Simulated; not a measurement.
NaSbF₆: competing structures

All numbers below come from an electronic-structure code, DFT PBE, scalar-relativistic, plane waves, PAW. Settings: cutoff 420 eV, Γ-centred meshes spaced at most about 0.3 Å⁻¹ (2π included), Gaussian smearing. No spin polarisation.

The zero of energy is the elements' standard structures at the same level (F₂ as a molecule); no fitted shifts are applied.

Temperature and zero-point effects are left out. Larger cells and other orderings weren't all tried, so the list isn't exhaustive. Spin–orbit coupling, which can matter for Sb, is left out. Kohn–Sham gaps at this level usually fall short of measured ones. The missing spin–orbit coupling can work the other way here.

Invented guesses and database cells were relaxed alike, and ends that match in structure were merged. ΔE counts from the first row. Coordination counts F atoms around Na and Sb (those within 1.25 times the shortest such distance or 1.15 times the sum of covalent radii). The ends were matched against large subsets of the Crystallography Open Database and the Materials Project, so a missing match doesn't prove that a structure is unreported.

| # | reached from | type and space group | atoms | Å³/atom | coordination | ΔE (meV/atom) | gap on mesh (eV) | in databases |
| --- | --- | --- | --- | --- | --- | --- | --- | --- |
| 1 | a cell as deposited in COD | Fm-3m (No. 225) | 8 | 19.2 | Na 6, Sb 6 | 0 | 4.93 | COD |
| 2 | 6-connected net, bridging atoms on its edges, bridges bent | P-62c (No. 190) | 16 | 19.4 | Na 6, Sb 6 | 130 | 3.90 | no match |
| 3 | 6-connected net, bridging atoms on its edges | P-6m2 (No. 187) | 8 | 19.5 | Na 6, Sb 6 | 143 | 3.76 | no match |

The lowest: Space group Fm-3m (No. 225), cubic, a = 8.504 Å. Around Na lie 6 F at 2.33 Å; Sb has 6 F at 1.92 Å; F has 1 Sb at 1.92 Å and 1 Na at 2.33 Å. Its energy over the elements is −2.502 eV/atom. It is a structure that the Crystallography Open Database (COD) lists.

```yaml
crystal:
  lattice:
    - [0.00000, 4.25214, 4.25214]
    - [4.25214, 0.00000, 4.25214]
    - [4.25214, 4.25214, 0.00000]
  atoms:
    - { symbol: Na, position: [0.50000, 0.50000, 0.50000] }
    - { symbol: Sb, position: [0.00000, 0.00000, 0.00000] }
    - { symbol: F, position: [0.77444, 0.77444, 0.22556] }
    - { symbol: F, position: [0.77444, 0.22556, 0.77444] }
    - { symbol: F, position: [0.22556, 0.22556, 0.77444] }
    - { symbol: F, position: [0.22556, 0.77444, 0.77444] }
    - { symbol: F, position: [0.77444, 0.22556, 0.22556] }
    - { symbol: F, position: [0.22556, 0.77444, 0.22556] }
```

The second: Space group P-62c (No. 190), hexagonal, a = 5.909 Å, c = 10.263 Å. Na is surrounded by 6 F at 2.34 Å; around Sb lie 6 F at 1.93 Å; around F lie 1 Sb at 1.93 Å and 1 Na at 2.34 Å. Counting F atoms around Na and Sb, the first and the second both have Na 6, Sb 6. Cells relaxed within their symmetry can be saddle points.

```
CELL_PARAMETERS angstrom
5.90884 0.00000 0.00000
-2.95442 5.11721 0.00000
0.00000 0.00000 10.26259
ATOMIC_POSITIONS crystal
Na 0.00000 0.00000 0.50000
Na 0.00000 0.00000 0.00000
Sb 0.66667 0.33333 0.25000
Sb 0.33333 0.66667 0.75000
F 0.82286 0.62508 0.36977
F 0.80222 0.17714 0.36977
F 0.37492 0.19778 0.36977
F 0.62508 0.82286 0.63023
F 0.17714 0.80222 0.63023
F 0.19778 0.37492 0.63023
F 0.82286 0.62508 0.13023
F 0.80222 0.17714 0.13023
F 0.37492 0.19778 0.13023
F 0.62508 0.82286 0.86977
F 0.17714 0.80222 0.86977
F 0.19778 0.37492 0.86977
```

Some structure types and database cells were kept out of the candidates from the start, so a known form may be missing.
